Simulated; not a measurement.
# LuP (P1): convergence with basis error

Aim: find how far basis error must go before the results for LuP settle, at PBEsol. This setting moves, with any that are tied to it; all else stays.

Program: an electronic-structure code. These are calculated values, not measurements. Logs are shortened: lines on timing, memory, paths and dates and some standing lists are left out, and cuts for length are marked.

### Step 1. The cell of the first run

The typed cell holds 2 atoms: a = 3.906 Å, b = 3.906 Å, c = 3.906 Å, α = 60.00°, β = 60.00°, γ = 60.00°.

The cell comes from a database or a generator and needn't be the stable form of this composition.

The cell isn't the ideal one: atoms moved at random, drawn with an rms of 0.05 Å.

### Step 2. With basis error 0.03 eV/atom

input.yaml

```yaml
crystal:
  lattice:
    - [0.0, 2.7618574834, 2.7618574834]
    - [2.7618574834, 0.0, 2.7618574834]
    - [2.7618574834, 2.7618574834, 0.0]
  atoms:
    - { symbol: Lu, position: [-0.019909, 0.003544, 0.01725] }
    - { symbol: P, position: [0.489919, 0.500973, 0.496748] }
kpoints:
  mp_grid: { grid: [5, 5, 5] }
scf:
  occupations: { method: fermi_dirac, width: 0.05 }
hamiltonian:
  xc: pbesol
  pseudopotentials: { kind: all_electron, lapw: { basis_error: 0.03 } }
output:
  forces: true
  stress: true
  eigenvalues: true
```

Potentials or basis: all-electron LAPW, scalar-relativistic.

Launch:

```bash
dft run input.yaml --threads 1 --pin off --max-ram 3072MiB --backend cpu --events-out ev --progress --plain --runs-dir out
```

Wall time 15 s (1 thread of Arm Neoverse V1, shared host); peak memory 0.25 GiB.

What came out:

- Free energy: -405418.6359 eV
- Pressure: -3.3 GPa
- Largest force: 0.348 eV/Å
- Band gap on the k mesh: none (metal or under the smearing width)

### Step 3. With basis error 0.01 eV/atom

Changes to input.yaml since step 2:

```diff
@@ -14,3 +14,3 @@
   xc: pbesol
-  pseudopotentials: { kind: all_electron, lapw: { basis_error: 0.03 } }
+  pseudopotentials: { kind: all_electron, lapw: { basis_error: 0.01 } }
 output:
```

Potentials or basis: all-electron LAPW, scalar-relativistic.

Launch:

```bash
dft run input.yaml --threads 1 --pin off --max-ram 3072MiB --backend cpu --events-out ev --progress --plain --runs-dir out
```

Wall time 18 s (1 thread of Arm Neoverse V1, shared host); peak memory 0.27 GiB.

Results:

- Free energy: -405418.6472 eV
- Pressure: -3.3 GPa
- Largest force: 0.348 eV/Å
- Band gap on the k mesh: none (metal or under the smearing width)

### Step 4. With basis error 0.003 eV/atom

Changes to input.yaml since step 3:

```diff
@@ -14,3 +14,3 @@
   xc: pbesol
-  pseudopotentials: { kind: all_electron, lapw: { basis_error: 0.01 } }
+  pseudopotentials: { kind: all_electron, lapw: { basis_error: 0.003 } }
 output:
```

Launch:

```bash
dft run input.yaml --threads 1 --pin off --max-ram 3072MiB --backend cpu --events-out ev --progress --plain --runs-dir out
```

It took 24 s on 1 thread of Arm Neoverse V1, shared host; peak memory 0.3 GiB.

Results:

```
Free energy            : -405418.6513 eV
Pressure               : -3.3 GPa
Largest force          : 0.348 eV/Å
Band gap on the k mesh : none (metal or under the smearing width)
```

### Step 5. With basis error 0.001 eV/atom

Changes to input.yaml since step 4:

```diff
@@ -14,3 +14,3 @@
   xc: pbesol
-  pseudopotentials: { kind: all_electron, lapw: { basis_error: 0.003 } }
+  pseudopotentials: { kind: all_electron, lapw: { basis_error: 0.001 } }
 output:
```

Launch:

```bash
dft run input.yaml --threads 1 --pin off --max-ram 3072MiB --backend cpu --events-out ev --progress --plain --runs-dir out
```

It took 29 s on 1 thread of Arm Neoverse V1, shared host; peak memory 0.33 GiB.

What came out:

- Free energy: -405418.6524 eV
- Pressure: -3.3 GPa
- Largest force: 0.348 eV/Å
- Band gap on the k mesh: none (metal or under the smearing width)

### Step 6. With basis error 0.0003 eV/atom

Changes to input.yaml since step 5:

```diff
@@ -14,3 +14,3 @@
   xc: pbesol
-  pseudopotentials: { kind: all_electron, lapw: { basis_error: 0.001 } }
+  pseudopotentials: { kind: all_electron, lapw: { basis_error: 0.0003 } }
 output:
```

Potentials or basis: all-electron LAPW, scalar-relativistic.

Launch:

```bash
dft run input.yaml --threads 1 --pin off --max-ram 3072MiB --backend cpu --events-out ev --progress --plain --runs-dir out
```

Run time: 48 s. Hardware: 1 thread of Arm Neoverse V1, shared host; peak memory 0.38 GiB.

The run converged. Its results:

```yaml
Free_energy: -405418.6528 eV
Pressure: -3.3 GPa
Largest_force: 0.348 eV/Å
Band_gap_on_the_k_mesh: none (metal or under the smearing width)
```

### Step 7. With basis error 0.0001 eV/atom

Changes to input.yaml since step 6:

```diff
@@ -14,3 +14,3 @@
   xc: pbesol
-  pseudopotentials: { kind: all_electron, lapw: { basis_error: 0.0003 } }
+  pseudopotentials: { kind: all_electron, lapw: { basis_error: 0.0001 } }
 output:
```

Potentials or basis: all-electron LAPW, scalar-relativistic.

Launch:

```bash
dft run input.yaml --threads 1 --pin off --max-ram 3072MiB --backend cpu --events-out ev --progress --plain --runs-dir out
```

What it wrote:

```text
Warning: RAYON_NUM_THREADS=1 ignored (pool sized by the plan → 1); use --threads N
LAPW: plane waves up to 8.757 Å⁻¹, error target 1.0e-4 eV per atom; small_component_spin mean_spin; P in spheres of 1.160 Å, 13 of its electrons in bands, Dirac shells []; Lu in spheres of 1.538 Å, 41 of its electrons in bands, Dirac shells [] (how accurate: hamiltonian.pseudopotentials.lapw.basis_error, Limitations)
Engine: dft, aarch64-unknown-linux-gnu
Pseudopotentials: kind: all_electron
Pseudopotential: Lu, LAPW, valence charge 41, lapw/all_electron/scalar/gaussian/Lu, Koelling and Harmon's equation, gaussian nucleus
Pseudopotential: P, LAPW, valence charge 13, lapw/all_electron/scalar/gaussian/P, Koelling and Harmon's equation, gaussian nucleus
Functional definition: PBEsol
  exchange = pbesol_x
  correlation = pbesol_c
Crystal: 2 atoms, lattice volume = 42.134 Å³
Basis set: ecut = 292.2007997845404 eV, 531 PW (Γ), exchange–correlation at level 2
Bands: 33, of which v1, the nominal top of the filled ones, is band 27 counted from 1 (26 counted from 0)
Symmetry: 1 space group operations
Space group: P1 (ITA 1), of the structure as read, at distance tolerance 3.5e-5 Å
k-points: 63 of 125 (time reversal used)
Non-local potential: Lu, projectors of the file, none
Non-local potential: P, projectors of the file, none
Initial density: superposition of atomic densities (chi_scale 0.1, normalization cell, long waves kept (reshape's long-wave potential 0.00 eV rms))
Initial wavefunctions: plane waves of lowest kinetic energy (no species holds an atomic orbital)
Functional: x = pbesol(κ = 0.804, μ = 0.12345679012345678), c = pbesol(β = 0.046)
iter 1 solved again at ethr=2.37e-3 eV; its pass at ethr=1.00e-1 eV (dr2=1.28e0 eV) is discarded
SCF iter   1: F=—  HF=-405419.119748 eV  |F-HF|=—  |Δ(HF+E_count)|=         —  Δρ=3.92e-2  dr2=1.28e0  ethr=2.37e-3  ⟨swp⟩=2.0  Hψ=12676  notcnv=0
preconditioner: auto → Kerker (q_TF=auto, 2.843 Å⁻¹)  [metal: Δε(μ)=0.048 eV  Ē_g=13.175 eV  σ=0.050 eV  W_gap=0.23  n_scr=14 (ndim 8)  ℏωp=30.3 eV  f_vac=0.000  D(μ)=0.46/eV (n_scr^D=0)]
SCF iter   2: F=—  HF=-405418.787467 eV  |F-HF|=—  |Δ(HF+E_count)|=   3.32e-1  Δρ=2.19e-2  dr2=3.92e-1  ethr=2.37e-3  ⟨swp⟩=2.0  Hψ=6232  notcnv=0
SCF iter   3: F=—  HF=-405418.746980 eV  |F-HF|=—  |Δ(HF+E_count)|=   4.05e-2  Δρ=1.65e-2  dr2=2.32e-1  ethr=7.26e-4  ⟨swp⟩=2.0  Hψ=5929  notcnv=0
SCF iter   4: F=—  HF=-405418.656103 eV  |F-HF|=—  |Δ(HF+E_count)|=   9.09e-2  Δρ=8.35e-3  dr2=5.62e-2  ethr=4.29e-4  ⟨swp⟩=2.0  Hψ=6214  notcnv=0
iter 5 solved again at ethr=1.65e-6 eV; its pass at ethr=1.04e-4 eV (dr2=8.88e-4 eV) is discarded
SCF iter   5: F=—  HF=-405418.652825 eV  |F-HF|=—  |Δ(HF+E_count)|=         —  Δρ=1.35e-3  dr2=8.89e-4  ethr=1.65e-6  ⟨swp⟩=2.0  Hψ=10369  notcnv=0
the basis was enlarged: its passes take 1016.0 KiB over the memory plan, 1 of 1 planned eigensolver slots
SCF iter   6: F=—  HF=-405418.652940 eV  |F-HF|=—  |Δ(HF+E_count)|=   1.15e-4  Δρ=6.46e-4  dr2=2.82e-4  ethr=1.65e-6  ⟨swp⟩=2.0  Hψ=6048  notcnv=0
SCF iter   7: F=—  HF=-405418.652945 eV  |F-HF|=—  |Δ(HF+E_count)|=   5.78e-6  Δρ=2.53e-4  dr2=4.55e-5  ethr=5.23e-7  ⟨swp⟩=2.0  Hψ=6048  notcnv=0
SCF iter   8: F=—  HF=-405418.652933 eV  |F-HF|=—  |Δ(HF+E_count)|=   1.21e-5  Δρ=1.04e-4  dr2=7.10e-6  ethr=8.42e-8  ⟨swp⟩=2.0  Hψ=6048  notcnv=0
SCF iter   9: F=—  HF=-405418.652932 eV  |F-HF|=—  |Δ(HF+E_count)|=   1.61e-6  Δρ=5.44e-5  dr2=1.38e-6  ethr=1.32e-8  ⟨swp⟩=2.0  Hψ=6048  notcnv=0
SCF iter  10: F=—  HF=-405418.652932 eV  |F-HF|=—  |Δ(HF+E_count)|=   4.08e-7  Δρ=2.03e-5  dr2=1.85e-7  ethr=2.56e-9  ⟨swp⟩=2.0  Hψ=6048  notcnv=0
SCF iter  11: F=-405418.652932 eV  HF=-405418.652932 eV  |F-HF|=4.66e-9  |Δ(HF+E_count)|=   3.19e-8  Δρ=4.75e-6  dr2=5.55e-9  ethr=3.43e-10  ⟨swp⟩=2.5  Hψ=6103  notcnv=0
SCF 1 converged in 11 iterations: F = -405418.652932 eV  dr2 = 5.55e-9
SCF converged after 11 iterations
Free energy (F): -405418.652932 eV
Harris-Foulkes:  -405418.652932 eV  (|F-HF|=4.66e-9)
Internal energy: -405418.648058 eV  (E = F + TS)
E sigma→0 (E₀):  -405418.650495 eV
Entropy (-TS):   -0.004874 eV (-2.437 meV/atom)
Fermi energy:    13.439287 eV
--- Per-component energies (eV) ---
  E_band       = -4634.571869
  E_kinetic    = 448661.353238
  E_xc         = -8704.012901
  E_electrostatic = -845375.988395  (all electrons and nuclei)
  E_smearing   = -0.004874  (= −TS)
  E_closure    = 0.000000  (closes the sum)
  E_atoms      = -405404.819329  (free atoms, spherical and without spin; not in F)
  Σ components = -405418.652932   (vs F -405418.652932, Δ=0.00e0)
  Basis errors (estimates in eV, not in F): energy 3.5e-5 per atom: plane waves 3.1e-5 (1.8e-5 summed), levels above the bands 5.7e-80, relativity 4.8e-9, radial functions 4.2e-6, core shells 5.1e-9; eigenvalues (radial functions only) 1.8e-7; not estimated: angular momenta, meshes, grids; target (lapw.basis_error) 1.0e-4; muffin-tin radii P 1.160 Å, Lu 1.538 Å
--- Forces (eV/Å), atoms counted from 1 ---
  atom   1  Lu    -0.29863701    -0.14770024     0.10122199
  atom   2  P      0.29863867     0.14770054    -0.10122209
  max |Σ_I F_I| component: 1.66e-6 eV/Å
--- Stress (GPa, compression-positive) ---
       -3.113649      -0.115081       0.076181
       -0.115081      -3.435888       0.025445
        0.076181       0.025445      -3.478457
  P = ⅓ Tr σ = -3.3427 GPa (-33.427 kbar)
--- Band table (eV; the first three rows and the last of 63) ---
  k-point 0: bands = ["-338.2905", "-338.2895", "-338.2893", "-172.4920", "-172.4919", "-172.4911", "-172.4829", "-172.4821", "-152.9400", "-103.6711", "-103.6704", "-103.6694", "-41.8771", "-12.5194", "-12.5169", "-12.5164", "2.6922", "9.2427", "9.2434", "9.2436", "9.2941", "9.3498", "9.3501", "9.3503", "14.2903", "14.3062", "14.3175", "15.3306", "15.3850", "15.4199", "16.2020", "16.2520", "18.0092"]
  k-point 1: bands = ["-338.2905", "-338.2895", "-338.2893", "-172.4920", "-172.4919", "-172.4911", "-172.4829", "-172.4821", "-152.9400", "-103.6711", "-103.6704", "-103.6694", "-41.8752", "-12.5829", "-12.5254", "-12.5237", "3.2348", "9.2208", "9.2665", "9.2670", "9.3026", "9.3351", "9.3353", "9.3509", "11.8175", "12.8809", "12.8844", "15.9872", "16.1160", "16.1193", "18.3680", "18.3805", "20.1142"]
  k-point 2: bands = ["-338.2905", "-338.2895", "-338.2893", "-172.4920", "-172.4919", "-172.4911", "-172.4829", "-172.4821", "-152.9400", "-103.6711", "-103.6704", "-103.6694", "-41.8721", "-12.6856", "-12.5368", "-12.5350", "4.4235", "8.9988", "9.3072", "9.3082", "9.3153", "9.3241", "9.3253", "9.3519", "9.5196", "11.7813", "11.7825", "17.0179", "17.8772", "17.8801", "19.5618", "21.1098", "21.1284"]
  k-point 62: bands = ["-338.2905", "-338.2895", "-338.2893", "-172.4920", "-172.4919", "-172.4911", "-172.4829", "-172.4821", "-152.9400", "-103.6711", "-103.6704", "-103.6694", "-41.8708", "-12.6758", "-12.5826", "-12.5461", "4.6192", "9.1724", "9.3093", "9.3160", "9.3254", "9.3306", "9.3339", "9.3477", "9.4849", "11.3470", "11.8174", "17.0202", "17.7469", "18.0964", "19.8236", "20.3078", "21.0925"]
```

Run time: 61 s. Hardware: 1 thread of Arm Neoverse V1, shared host; peak memory 0.42 GiB.

Results:

```yaml
Free_energy: -405418.6529 eV
Pressure: -3.3 GPa
Largest_force: 0.348 eV/Å
Band_gap_on_the_k_mesh: none (metal or under the smearing width)
```

### Step 8. The series at a glance

```tsv
basis error	energy less the tightest run, at zero smearing (meV/atom)	pressure (GPa)	SCF cycles	CPU time (s)	peak memory (GiB)
0.03 eV/atom	8.51	-3.26	11	15	0.25
0.01 eV/atom	2.87	-3.31	11	18	0.27
0.003 eV/atom	0.81	-3.33	11	24	0.3
0.001 eV/atom	0.26	-3.34	11	29	0.33
0.0003 eV/atom	0.05	-3.34	11	48	0.38
0.0001 eV/atom	0.00	-3.34	11	61	0.42
```

Against the tightest run, the energy stays within 1 meV/atom from 0.003 eV/atom on; the pressure stays within 0.1 GPa from 0.03 eV/atom on. The tightest run that finished is the yardstick and may itself not be fully converged.

Caveats: all runs use coarse meshes; the k mesh is thin for a metal, which can move the energy by tens of meV per atom.
